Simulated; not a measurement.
Ti3Sn:

```
CELL_PARAMETERS angstrom
0.00000 3.30520 3.30520
3.30520 0.00000 3.30520
3.30520 3.30520 0.00000
ATOMIC_POSITIONS crystal
Sn 0.50000 0.50000 0.50000
Ti 0.00000 0.00000 0.00000
Ti 0.25000 0.25000 0.25000
Ti 0.75000 0.75000 0.75000
```

Measurements of this composition are mostly on another form, of space group No. 194.

- Program: an electronic-structure code
- Task: relaxation of cell and atoms
- Functional: PBEsol
- Dispersion: D3(BJ)
- Potentials or basis: built-in PAW
- Cutoff: 420 eV (not typed: the program's choice for these potentials)
- k mesh: 7 × 7 × 7
- Occupations: fermi-dirac, width 0.05 eV
- Spin: no spin polarisation

At the start: volume 18.05 Å³/atom.

**Question.** Where does the relaxation end?

**Answer.** It ends after 6 steps and the volume is 16.48 Å³/atom (-8.7 %); space group Fm-3m (No. 225, to 0.05 Å).

Step by step:
| step | energy change (eV) | largest force (eV/Å) | volume (Å³) |
| --- | --- | --- | --- |
| 1 | 0.0000 | 0.0000 | 72.21 |
| 2 | -0.1229 | 0.0000 | 62.16 |
| 3 | -0.2211 | 0.0000 | 66.45 |
| 4 | -0.2231 | 0.0000 | 65.96 |
| 5 | -0.2231 | 0.0000 | 65.91 |
| 6 | -0.2217 | 0.0000 | 65.91 |

Final structure:
```
CELL_PARAMETERS angstrom
0.00000 3.20611 3.20611
3.20611 0.00000 3.20611
3.20611 3.20611 0.00000
ATOMIC_POSITIONS crystal
Sn 0.50000 0.50000 0.50000
Ti 0.00000 0.00000 0.00000
Ti 0.25000 0.25000 0.25000
Ti 0.75000 0.75000 0.75000
```

Caveat: the plane-wave basis is chosen anew once the cell has moved, so the energies of steps on either side of that aren't comparable; pairwise dispersion overbinds metals, which lowers pressure and volume; the PAW data sets come from PBE, with cores solved anew for the run's functional, which leaves a small shift of forces and pressure.

Cost: the PBEsol+D3(BJ) cell relaxation behind this (4 atoms in its input) took 11 s (wall time) on 2 threads of Arm Neoverse V2, with a peak memory of 0.38 GiB. Command: `dft run input.yaml --threads 2 --pin off --max-ram 5632MiB --backend cpu --events-out ev --progress --plain --runs-dir out`. The host was shared with other jobs. The program was a development build.
